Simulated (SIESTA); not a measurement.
Runs of SIESTA 5.4.2 on BaC2. The structure is tetragonal, space group I4/mmm (No. 139). Conventional cell: a = 4.407 Å, b = 4.407 Å, c = 7.269 Å, α = 90.00°, β = 90.00°, γ = 90.00°. Ba (site symmetry 4/mmm) has 10 C at 3.00 to 3.18 Å as nearest neighbours. Around C (site symmetry 4mm) lie 1 C at 1.26 Å. The cell comes from a database or a generator and needn't be the stable form of this composition.

```tsv
task	level	potentials or basis	gap on the mesh (eV)	pressure (GPa)	V0 of scaled cells (Å³/atom)	B0 (GPa)	largest force (eV/Å)
equation of state	LDA	PseudoDojo 0.4 standard (LDA files), DZP (energy shift 0.003 Ry; two zetas on semicore shells; d shell added on Ba)	-	-	(c)	(b)	-
band structure	LDA	PseudoDojo 0.4 standard (LDA files), DZP (energy shift 0.003 Ry; two zetas on semicore shells; d shell added on Ba)	1.55	-0.8	-	-	2.24
band structure	PBEsol	PseudoDojo 0.4 standard (PBEsol files), DZP (energy shift 0.003 Ry; two zetas on semicore shells; d shell added on Ba)	1.59	1.2	-	-	(a)
band structure	BLYP	PseudoDojo 0.4 standard (PBE files), DZP (energy shift 0.003 Ry; two zetas on semicore shells; d shell added on Ba)	1.82	4.6	-	-	2.53
equation of state	PBEsol	PseudoDojo 0.4 standard (PBEsol files), DZP (energy shift 0.003 Ry; two zetas on semicore shells; d shell added on Ba)	-	-	(d)	66	-
```

Alike in all rows: no spin polarisation; cell as given; k mesh 9 × 9 × 9; smearing fermi-dirac 0.05 eV; grid cutoff 500 Ry; energy shift 0.003 Ry.

Q: Estimate the missing entries.

A: (a) 2.82; (b) 70; (c) 23.27; (d) 23.94.

Caveats: this set's barium file shifts pressures by up to 1 GPa against other sets; the basis of atomic orbitals isn't converged, which shifts pressures, moduli and gaps; spin-orbit coupling is left out, which moves the levels of the heavy elements (some runs); the cell was scaled at fixed shape and fractional positions, which overstates the stiffness of a crystal with free parameters, most of all of layers and chains (some runs); forces of over 1 eV/Å show positions far from the minimum, so gaps and moduli don't describe the material at rest (some runs); the potentials were made for another functional, which shifts forces and pressure (some runs).

A k mesh can miss the band edges, and the runs leave out spin-orbit coupling on Ba.

Not every run made on this cell is shown here.

Wall-clock times with 3 atoms in the input: LDA band structure, 37 s; PBEsol band structure, 39 s; BLYP band structure, 1.7 min; PBEsol equation of state, 4.1 min; LDA equation of state, 10 min. They ran on one thread of various Arm Neoverse and Intel Xeon processors. The times give a sense of scale, and aren't a controlled comparison. The hosts were shared with other jobs.
